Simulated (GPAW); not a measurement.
Here is a GPAW 26.7.0 calculation.

Contents of run.py:

```python
from ase import Atoms
from ase.dft.bandgap import bandgap
from ase.io import write
from ase.units import GPa
from gpaw import GPAW, PW

atoms = Atoms(['In', 'In', 'As', 'As'],
              cell=[[4.3113997005, 0.0, 0.0],
                    [-2.1556998503, 3.7337816665, 0.0],
                    [0.0, 0.0, 7.08878558]],
              scaled_positions=[[0.3333333333, 0.6666666667, 0.00058814],
                                [0.6666666667, 0.3333333333, 0.50058814],
                                [0.3333333333, 0.6666666667, 0.37491186],
                                [0.6666666667, 0.3333333333, 0.87491186]],
              pbc=True)

calc = GPAW(mode=PW(600),
            xc='PBE',
            kpts={'size': (7, 7, 4), 'gamma': True},
            occupations={'name': 'fermi-dirac', 'width': 0.05},
            nbands=31,
            convergence={'density': 1e-05, 'energy': 1e-05},
            maxiter=150,
            txt='gpaw.txt')
atoms.calc = calc
energy = atoms.get_potential_energy()
forces = atoms.get_forces()
stress = atoms.get_stress()
calc.write('gs.gpw')
write('result.traj', atoms)
print(f'Energy: {energy:.6f} eV')
print('Forces (eV/A):')
print(forces.round(4))
print('Stress (GPa):', (stress / GPa).round(3))
print('Fermi level:', round(calc.get_fermi_level(), 4), 'eV')
print(f'Gap: {bandgap(calc)[0]:.4f} eV, direct: {bandgap(calc, direct=True)[0]:.4f} eV')
```

Potentials or basis: GPAW PAW data sets (gpaw-data 1.2.1), pw.

Launch:

```bash
$ OMP_NUM_THREADS=1 python run.py
```

Question: What does it give for the pressure?

Answer: 1.7 GPa.

Question: What does it give for the band gap on the k mesh?

Answer: None (metal or under the smearing width).

Forces in eV/Å, atoms in the order of the input:
```
In   0.000  0.000  0.009
In   0.000  0.000  0.009
As   0.000  0.000 -0.009
As   0.000  0.000 -0.009
```

Caveat: this crystal is a semiconductor, whose small gap the functional closes, so the metal is an error of the method.

Time and hardware: the PBE single point behind this (4 atoms in its input) took 58 s of wall time on one thread of Arm Neoverse V1. The host was shared with other jobs.
